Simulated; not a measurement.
# CaSe (Fm-3m): thermal expansion from first principles, part 2 of 4

Wanted: α(T), C_P(T) and B(T) of CaSe in the quasi-harmonic approximation.

What experiment has found for this phase:
- heat capacity C_P per formula unit 48.1 J/mol/K near room temperature (given in “High-Throughput Prediction of Finite-Temperature Properties using the Quasi-Harmonic Approximation”, 2016, arXiv:1603.06924)

DFT LDA, scalar-relativistic, plane waves, PAW.

So far. Step 4 (Tight relaxation): The residual pressure is -0.0068 GPa, small enough for phonons. Step 5 (Relaxing at another setting): The residual pressure is -0.0074 GPa, small enough for phonons. The relaxed cell has a = 5.791 Å (conventional setting).

The database entry behind the starting cell differs from later determinations by our own check (0.1 to 0.3 % short, probably kX units), so it need not match the best structure at ambient conditions.

**6. Phonons on strained cells, cutoff 550 eV, k-mesh 8×8×8**

The study relaxes the crystal at several strains, solves the phonons on some of them and minimises the free energy at each temperature (static energy, vibrations, the electrons in a metal, and PV under a set pressure); the q-mesh sets how far the force constants reach.

Contents of input.yaml:

```yaml
crystal:
  lattice:
    - [0.0, 2.8956489215, 2.8956489215]
    - [2.8956489215, 0.0, 2.8956489215]
    - [2.8956489215, 2.8956489215, 0.0]
  atoms:
    - { symbol: Ca, position: [0.0, 0.0, 0.0] }
    - { symbol: Se, position: [0.5, 0.5, 0.5] }
kpoints:
  mp_grid: { grid: [8, 8, 8] }
hamiltonian:
  xc: lda
scf:
  occupations: { method: fixed }
  lower_state_search: "off"
output:
  eigenvalues: true
basis:
  ecutwfc: 550.0
phonons:
  method: dfpt
  qmesh: [4, 4, 4]
  temperatures: { t_max: 800.0, t_step: 50 }
  thermal_expansion: {}
```

Started as:

```console
dft run input.yaml --threads 4 --pin off --max-ram 16384MiB --backend cpu --events-out ev --progress --plain --runs-dir out
```

Numbers of over 12 decimals in the logs are rounded to 6 here.

Log:

```text
[...]
Crystal: 2 atoms, lattice volume = 48.559 Å³
Basis set: ecut = 550 eV, 1411 PW (Γ), exchange–correlation on 64×64×64 points (8 copies of the dense FFT grid, shifted against one another)
Bands: 17, of which v1, the nominal top of the filled ones, is band 13 counted from 1 (12 counted from 0)
Symmetry: 48 space group operations
[...]
k-points: 29 of 512
[...]
SCF iter   1: F=—  HF=-7160.094340 eV  |F-HF|=—  |Δ(HF+E_count)|=         —  Δρ=4.95e-3  dr2=5.67e-3  ethr=1.77e-3  ⟨swp⟩=4.0  Hψ=2388  notcnv=0  defer=17
[...]
SCF iter   8: F=-7160.092915 eV  HF=-7160.092915 eV  |F-HF|=0.00e0  |Δ(HF+E_count)|=  1.00e-11  Δρ=4.95e-8  dr2=5.03e-13  ethr=1.00e-12  ⟨swp⟩=6.3  Hψ=2459  notcnv=0
SCF 1 converged in 8 iterations: F = -7160.092915 eV  dr2 = 5.03e-13
[...]
relax step   1: F+E_penalty+E_count = -7160.09291501 eV  Δ(F+E_penalty+E_count) = +0.000e0 eV  max|allowed force component| = 6.179e-30 eV/Å  Δτ_max = 0.0000 Å  (8 SCF iters, accepted)
SCF converged after 8 iterations
Free energy (F): -7160.092915 eV
[...]
Internal energy: -7160.092915 eV  (E = F + TS)
E sigma→0 (E₀):  -7160.092915 eV
Fermi energy:    7.566950 eV
[...]
--- Stress (GPa, compression-positive) ---
       -0.007419      -0.000000      -0.000000
        0.000000      -0.007419      -0.000000
       -0.000000       0.000000      -0.007419
  P = ⅓ Tr σ = -0.0074 GPa (-0.074 kbar)
--- Band table (eV; the first three rows and the last of 29) ---
  k-point 0: bands = [... 9 lower, -4.5289, 7.5669, 7.5669, 7.5669, 11.0080, 11.0902, 11.0902, 11.0902]
  k-point 1: bands = [... 9 lower, -4.4191, 6.7221, 7.2845, 7.2845, 11.0626, 11.3227, 11.3227, 11.9907]
  k-point 2: bands = [... 9 lower, -4.1399, 5.3778, 6.7583, 6.7583, 11.1723, 11.8858, 11.8858, 13.3282]
  k-point 28: bands = [... 9 lower, -3.7646, 5.4152, 5.4152, 5.7159, 11.8759, 11.8759, 12.8475, 13.4150]
── thermal expansion: 3 new cells, 3 in all ──
thermal expansion: relaxation of cell 2
thermal expansion: relaxation of cell 3
── thermal expansion: 2 new cells, 5 in all ──
thermal expansion: relaxation of cell 4
thermal expansion: phonons of cell 4
thermal expansion: relaxation of cell 5
thermal expansion: phonons of cell 5
── thermal expansion: 5 new cells, 10 in all ──
thermal expansion: relaxation of cell 6
thermal expansion: relaxation of cell 7
thermal expansion: relaxation of cell 8
thermal expansion: relaxation of cell 9
thermal expansion: relaxation of cell 10
thermal expansion: phonons of cell 6
thermal expansion: phonons of cell 7
--- Relaxed structure (1 steps of the walk, 1 accepted, 0 SCFs on fresh bases) ---
  F+E_penalty+E_count = -7160.09291501 eV   max|allowed force component| = 6.179e-30 eV/Å
  atoms:
    - { symbol: Ca, position: [0.0, 0.0, 0.0] }
    - { symbol: Se, position: [0.500000, 0.500000, 0.500000] }
--- Thermal expansion: 10 cells in 3 rounds, 0 GPa ---
  no lower state was looked for at cell 4: scf.lower_state_search: off
  without vibrations: a 4.09489, b 4.09489, c 4.09489 Å, V 48.5525 Å³, B 57.28 GPa
  at 0 K: a 4.10216, b 4.10216, c 4.10216 Å, V 48.8115 Å³, B 56.47 GPa
  zero-point expansion: a +0.178, b +0.178, c +0.178, V +0.534 %
      T/K        a/Å        b/Å        c/Å       V/Å³ | expansion of a, b, c, V (1e-6/K)   | that of V in the mean from 25 °C | C_P, C_V (J/mol K of the cell) | B_T, B_S (GPa)
     0.00    4.10216    4.10216    4.10216    48.8115 |    0.00    0.00    0.00    0.00 |   29.17 |     0.000     0.000 |    56.47    56.47
   100.00    4.10368    4.10368    4.10368    48.8659 |    9.18    9.18    9.18   27.53 |   38.32 |    33.352    33.227 |    56.01    56.22
   200.00    4.10848    4.10848    4.10848    49.0376 |   13.25   13.25   13.25   39.76 |   41.83 |    45.184    44.671 |    54.94    55.57
   298.15    4.11412    4.11412    4.11412    49.2398 |   14.53   14.53   14.53   43.60 |       - |    48.358    47.454 |    53.80    54.82
   350.00    4.11727    4.11727    4.11727    49.3529 |   14.95   14.95   14.95   44.85 |   44.30 |    49.227    48.114 |    53.18    54.41
   450.00    4.12357    4.12357    4.12357    49.5797 |   15.59   15.59   15.59   46.77 |   45.46 |    50.345    48.817 |    51.98    53.60
   550.00    4.13012    4.13012    4.13012    49.8163 |   16.14   16.14   16.14   48.43 |   46.49 |    51.141    49.177 |    50.74    52.76
   650.00    4.13690    4.13690    4.13690    50.0622 |   16.68   16.68   16.68   50.05 |   47.47 |    51.812    49.384 |    49.47    51.90
   750.00    4.14392    4.14392    4.14392    50.3175 |   17.23   17.23   17.23   51.70 |   48.44 |    52.441    49.514 |    48.17    51.02
   800.00    4.14752    4.14752    4.14752    50.4488 |   17.52   17.52   17.52   52.56 |   48.93 |    52.752    49.562 |    47.51    50.57
  the static fit leaves 0.000 meV an atom of the energies and, of the stresses, 0.000 GPa of each cell's largest along a strain (root mean squares over the cells), whose Pulay part it has at -0.003 GPa
  vibrations' free energy: its fit passes through its cells
  the electrons' free energy at temperature is not in it: every band gap is over 0.83 eV
  free energies summed between the sampled wave vectors
  estimated error of the fitted expansion in any direction: up to 0.026e-6/K, at 800 K, with few degrees of freedom (an estimate, not a bound: it was exceeded on models of known expansion)
  by sums over the sampled wave vectors an expansion of the volume parts by up to 0.26e-6/K
  by a static energy of one degree less an expansion of the volume parts by up to 0.06e-6/K
  the FFT grids of the static calculations differ: 32 × 32 × 32, 36 × 36 × 36
  band gaps on the cells' k-points are 1.628 to 1.906 eV
```

Wall time 14 min (4 threads of Arm Neoverse V1, shared host); peak memory 1.6 GiB.

This step gave:

```
pressure                                         : -0.007419 GPa
volume expansion coefficient at 298 K            : 43.60 1e-6/K
C_P at 298 K                                     : 24.18 J/mol-atom/K
entropy at 298 K                                 : 34.55 J/mol-atom/K
isothermal bulk modulus at 298 K                 : 53.80 GPa
Grüneisen parameter at 298 K                     : 1.466
volume at 298 K                                  : 24.62 Å³/atom
principal linear expansion coefficients at 298 K : 14.53, 14.53, 14.53 1e-6/K
```

Strained cells of the study; zero-point energy where phonons were solved; the pressures are stresses at a fixed cutoff and can carry an offset from the finite basis. Expansion cells, by row:

```
cell  |a| (Å)  |b| (Å)  |c| (Å)  V (Å³/atom)  E - E_lowest (meV/atom)  pressure, compression positive (GPa)  gap (eV)  zero-point energy (meV/atom)
   1    4.095    4.095    4.095        24.28                        0                                 -0.01     1.715                             -
   2    4.128    4.128    4.128        24.87                    2.464                                -1.312      1.78                             -
   3    4.063    4.063    4.063        23.71                    2.495                                 1.428     1.646                             -
   4    4.095    4.095    4.095        24.28                        0                                -0.014     1.715                         29.22
   5    4.116    4.116    4.116        24.65                    0.988                                -0.844     1.757                         28.53
   6    4.142    4.142    4.142        25.12                    4.931                                -1.823     1.807                         27.67
   7    4.165    4.165    4.165        25.55                    10.92                                -2.634     1.849                          26.9
   8    4.055    4.055    4.055        23.57                    3.916                                 1.808     1.628                             -
   9    4.075    4.075    4.075        23.92                    0.955                                 0.869     1.673                             -
  10    4.199    4.199    4.199        26.17                    23.13                                -3.678     1.906                             -
```

Quasi-harmonic; a, b, c are the run's own cell vectors. Expansion, by row:

```
T (K)  a (Å)  b (Å)  c (Å)  alpha (deg)  beta (deg)  gamma (deg)  cell volume (Å³/cell)  alpha_a (1e-6/K)  alpha_b (1e-6/K)  alpha_c (1e-6/K)  alpha_V (1e-6/K)  C_P (J/mol-atom/K)  C_V (J/mol-atom/K)  S (J/mol-atom/K)  B_T (GPa)  B_S (GPa)  Grueneisen  extrapolation  fit error (1e-6/K)
    0  4.102  4.102  4.102           60          60           60                  48.81                 0                 0                 0                 0                   0                   0                 0      56.47      56.47           -              0                   0
   50  4.102  4.102  4.102           60          60           60                  48.82              3.29              3.29              3.29              9.86               7.197               7.193             2.983       56.4      56.43       1.137              0                   0
  100  4.104  4.104  4.104           60          60           60                  48.87              9.18              9.18              9.18             27.53               16.68               16.61             11.29      56.01      56.22       1.366              0                   0
  150  4.106  4.106  4.106           60          60           60                  48.94             11.92             11.92             11.92             35.76               20.73               20.58             18.93      55.49      55.92       1.421              0                   0
  200  4.108  4.108  4.108           60          60           60                  49.04             13.25             13.25             13.25             39.76               22.59               22.34             25.18      54.94      55.57       1.444              0                0.01
  250  4.111  4.111  4.111           60          60           60                  49.14             14.02             14.02             14.02             42.07               23.59               23.23             30.34      54.36       55.2       1.457              0                0.01
298.1  4.114  4.114  4.114           60          60           60                  49.24             14.53             14.53             14.53              43.6               24.18               23.73             34.55       53.8      54.82       1.466              0                0.01
  300  4.114  4.114  4.114           60          60           60                  49.24             14.55             14.55             14.55             43.65                24.2               23.74              34.7      53.78      54.81       1.466              0                0.01
  350  4.117  4.117  4.117           60          60           60                  49.35             14.95             14.95             14.95             44.85               24.61               24.06             38.46      53.18      54.41       1.474              0                0.01
  400   4.12   4.12   4.12           60          60           60                  49.47             15.29             15.29             15.29             45.86               24.92               24.27             41.77      52.58      54.01        1.48              0                0.01
  450  4.124  4.124  4.124           60          60           60                  49.58             15.59             15.59             15.59             46.77               25.17               24.41             44.72      51.98       53.6       1.487              0                0.01
  500  4.127  4.127  4.127           60          60           60                   49.7             15.87             15.87             15.87             47.61               25.38               24.51             47.38      51.36      53.19       1.493              0                0.01
  550   4.13   4.13   4.13           60          60           60                  49.82             16.14             16.14             16.14             48.43               25.57               24.59             49.81      50.74      52.76       1.499              0                0.01
  600  4.133  4.133  4.133           60          60           60                  49.94             16.41             16.41             16.41             49.24               25.74               24.65             52.04      50.11      52.33       1.505              0                0.01
  650  4.137  4.137  4.137           60          60           60                  50.06             16.68             16.68             16.68             50.05               25.91               24.69             54.11      49.47       51.9       1.511              0                0.01
  700   4.14   4.14   4.14           60          60           60                  50.19             16.96             16.96             16.96             50.87               26.06               24.73             56.04      48.82      51.46       1.518              0                0.01
  750  4.144  4.144  4.144           60          60           60                  50.32             17.23             17.23             17.23              51.7               26.22               24.76             57.84      48.17      51.02       1.524              0                0.02
  800  4.148  4.148  4.148           60          60           60                  50.45             17.52             17.52             17.52             52.56               26.38               24.78             59.54      47.51      50.57       1.531              0                0.03
```

Table of expansion coefficient by temperature; values in 1e-6/K:

```
temperature (K)  volume  principal 1
              0       0            0
             50    9.86         3.29
            100    27.5         9.18
            150    35.8         11.9
            200    39.8         13.2
            250    42.1         14.0
            298    43.6         14.5
            300    43.6         14.6
            350    44.9         14.9
            400    45.9         15.3
            450    46.8         15.6
            500    47.6         15.9
            550    48.4         16.1
            600    49.2         16.4
            650    50.0         16.7
            700    50.9         17.0
            750    51.7         17.2
            800    52.6         17.5
```

At 298 K the volume expansion is 43.6 × 10⁻⁶/K and B_T is 53.8 GPa.

[end of part 2 of 4]

[Logs are printed without paths, hosts, clocks, repeated set-up lines and the standing remarks that a program may print on its own settings, such as how far it seeks lower states.]

[Hosts, paths, dates, database ids (printed as entryN), source tags and the programs' standing remarks are cut or masked in the printed files.]

[A step with changed settings may run another functional than the one named; its input shows which.]
